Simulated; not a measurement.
Level of theory: DFT PBE, scalar-relativistic, plane waves, PAW. Cutoff 420 eV, Γ-centred k meshes of 864 to 4096 points, fixed occupations in insulators, in metals Fermi–Dirac smearing of 0.15 eV (Gaussian, 0.2 eV, where magnetic), no spin polarisation. Values of metals depend on mesh and smearing. Spin–orbit coupling is left out. Each crystal stands at its own equilibrium volume, in the symmetry named.

Task: Order these crystals by the bulk modulus (Hill), lowest first.
A. C (P6_3/mmc, 4 atoms in the cell, 5.7 Å³/atom, C next to 4 C)
B. HfH2 (I4/mmm, 3 atoms in the cell, 8.8 Å³/atom, Hf next to 8 H)
C. InAs (F-43m, 2 atoms in the cell, 29.6 Å³/atom, As next to 4 In)
D. ZrS (Fm-3m, 2 atoms in the cell, 17.9 Å³/atom, Zr next to 6 S)
E. AlN (P6_3mc, 4 atoms in the cell, 10.6 Å³/atom, Al next to 4 N)

Result: C (48 GPa), D (132 GPa), B (144 GPa), E (193 GPa), A (433 GPa).

Time and hardware: 5 timed runs behind this (PBE elastic-constant; inputs of 2 to 4 atoms) needed 41 s to 6.6 min of wall time each (median 2.9 min), on one thread of various Arm Neoverse and Intel Xeon processors (where recorded). Some hosts were shared, and the program was a development build.
